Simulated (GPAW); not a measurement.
**Moving the functional in TaRu**

The structure is tetragonal, space group P4/mmm (No. 123). The conventional cell has a = 3.053 Å, b = 3.053 Å, c = 3.389 Å, α = 90.00°, β = 90.00°, γ = 90.00°. Ta (site symmetry 4/mmm) is surrounded by 8 Ru at 2.74 Å and 4 Ta at 3.05 Å. Ru (site symmetry 4/mmm) is surrounded by 8 Ta at 2.74 Å and 4 Ru at 3.05 Å.

Kept alike: task single point; k mesh 9 × 9 × 8; occupations fermi-dirac, width 0.05 eV; no spin polarisation. Program: GPAW, potentials by row: the program's PAW data sets (release 1.2.1) made for this functional (LDA); PAW data sets generated for this functional (PBEsol); GPAW PAW data sets (gpaw-data 1.2.1) (SCAN on files made for PBE, r2SCAN on files made for PBE), cutoff 600 eV. The mesh is that of the run's cell of 2 atoms. No spin-orbit coupling.

| functional | pressure (GPa) |
| --- | --- |
| LDA | -10.90 |
| PBEsol | -4.96 |
| SCAN | -4.77 |
| r2SCAN | 0.40 |

Pressure is positive in compression; the values hold the error of the finite cutoff, so their zero can differ a little from the energy's minimum. For a metal such a mesh leaves the last digits unconverged.

Task: What does the functional change here?

Result: The pressure runs from -10.90 (LDA) to 0.40 GPa (r2SCAN).

At this fixed cell, LDA, PBEsol and SCAN all favour contraction, LDA by far the most strongly, whereas r2SCAN lies close to its own equilibrium volume. PBEsol and SCAN practically coincide, while SCAN and r2SCAN stand clearly apart, so the pressure doesn't simply sort by class of functional. The LDA end of the range fits that functional's familiar overbinding of transition metals, probably because it lacks the gradient terms that weaken the preference for a compact, more uniform density.

The spread in pressure need not mean an equally striking spread in lattice parameters. Combining an early with a late transition metal brings the d band to an intermediate filling, where bonding states are largely occupied and antibonding ones largely empty. Such a metal is typically stiff, and a slight mismatch in volume already costs a pressure of several GPa. The near-zero r2SCAN value shows neither that this functional describes TaRu best nor that its axial ratio is relaxed, since opposing stresses along a and c can cancel in the mean.

Wall times with 2 atoms in the input: PBEsol single point, 24 s; LDA single point, 25 s; r2SCAN single point, 61 s; SCAN single point, 69 s. They ran on one thread of Intel Xeon 6975P-C (Granite Rapids). The times give a sense of scale, and aren't a controlled comparison. The hosts were shared with other jobs.
